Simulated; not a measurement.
Crystal: MnS.

```
Mn S
1.0
     0.00000    2.47346    2.47346
     2.47346    0.00000    2.47346
     2.47346    2.47346    0.00000
Mn S
1 1
Direct
  0.00000 0.00000 0.00000
  0.75000 0.75000 0.75000
```

The cell is a database's computed one.

Base run:

```yaml
Program: an electronic-structure code
Functional: PBEsol
Potentials_or_basis: built-in PAW
Cutoff: 420 eV
Density_cutoff: 1680 eV
k_mesh: 9 × 9 × 9
Occupations: fermi-dirac, width 0.05 eV
Spin: collinear spin, ferromagnetic start
Starting_moments: "[4.0, 0.0] μB"
```

Its results: band gap on the k mesh none (metal or under the smearing width); pressure -3.0 GPa; net moment 0.24 μB per cell; site moments Mn +0.20; S -0.00 μB.

Q: The run is repeated on the same cell with these changes: functional from PBEsol to r2SCAN; cutoff from 420 eV to 500 eV; density cutoff from 1680 eV to 2000 eV. What comes out?

A: Band gap on the k mesh none (metal or under the smearing width); pressure 33.4 GPa; net moment 3.69 μB per cell; site moments Mn +3.14; S +0.03 μB.

Caveats: semilocal functionals often make such compounds metallic where correlation or magnetic order opens a gap, which also shifts bond lengths; the PAW data sets come from PBE, with cores solved anew for the run's functional, which leaves a small shift of forces and pressure; the moment fell far below its start of 4 μB, so a state of higher moment may lie lower in energy (some runs); the magnetic or orbital state may not be the lowest (some runs); the pressure on the cell as given is tens of GPa (some runs); a cell with one magnetic atom can't hold antiferromagnetic order, which such compounds often take (some runs).

Not every run made on this cell is shown here.

Wall time of the runs with 2 atoms in the input: r2SCAN band structure, 12 s on 2 threads of AMD EPYC 7B13 (Zen 3); PBEsol band structure, 26 s on 2 threads of Intel Xeon at 2.5 GHz (Skylake/Cascade Lake). Launch command of the longer: `dft run input.yaml --threads 2 --pin off --max-ram 5632MiB --backend cpu --events-out ev --progress --plain --runs-dir out`. This isn't a like-for-like benchmark. The hosts were shared, and the program was a development build.
